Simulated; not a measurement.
# VCl₃O: ³⁷Cl NMR of the central transition

Cell: a computed structure from the Materials Project (it need not be an observed phase).

Space group Pnma (No. 62); a = 4.9640, b = 9.3769, c = 11.5330 Å.

```csv
site,Wyckoff,site symmetry,x,y,z
V,4c,.m.,0.8576,0.7500,0.5459
Cl5,4c,.m.,0.7416,0.7500,0.3674
Cl9,8d,1,0.7769,0.0611,0.1315
O,4c,.m.,0.1769,0.7500,0.5506
```

One atom of each set is listed.

Computed with an electronic-structure code: DFT, r2SCAN, plane waves and PAW, scalar-relativistic, 500 eV cutoff, Γ-centred 5×3×2 k-points, Fermi–Dirac smearing 0.02 eV.

³⁷Cl has I = 3/2 and Q = -63.93 mb (Pyykkö 2018); at 35.2 T its Larmor frequency is ν₀ = 122.4 MHz. Only the quadrupole interaction is simulated: positions count from each site's isotropic chemical shift, and shift anisotropy, dipolar and J coupling are left out.

(1) What does the ³⁷Cl spectrum (static powder) show for each site?

## Answers

(1) 

```csv
site,first shell,C_Q (MHz),η,P_Q (MHz),δ_QIS (ppm),breadth (kHz)
Cl5,1 V at 2.14 Å,-15.6,0.87,17.5,-508,465
Cl9,1 V at 2.13 Å,-15.4,0.95,17.6,-515,473
```

δ_QIS = −(ν_Q²/30ν₀²)[I(I+1) − 3/4](1 + η²/3) × 10⁶ ppm with ν_Q = 3|C_Q|/[2I(2I−1)]; it falls as 1/B₀² in ppm, and the breadth as 1/B₀ in kHz.

The largest force is 1.2 eV/Å, so the atoms aren't at the calculated equilibrium and relaxing them would move these values.

The run behind this (20 atoms in its input) needed 84 s of wall time on one thread of Intel Xeon Platinum 8375C (Ice Lake). The command was `dft run input.yaml --threads 1 --pin off --max-ram 2560MiB --backend cpu --events-out ev --progress --plain --runs-dir out`. The host was shared, so the time is rough. The program was a development build.
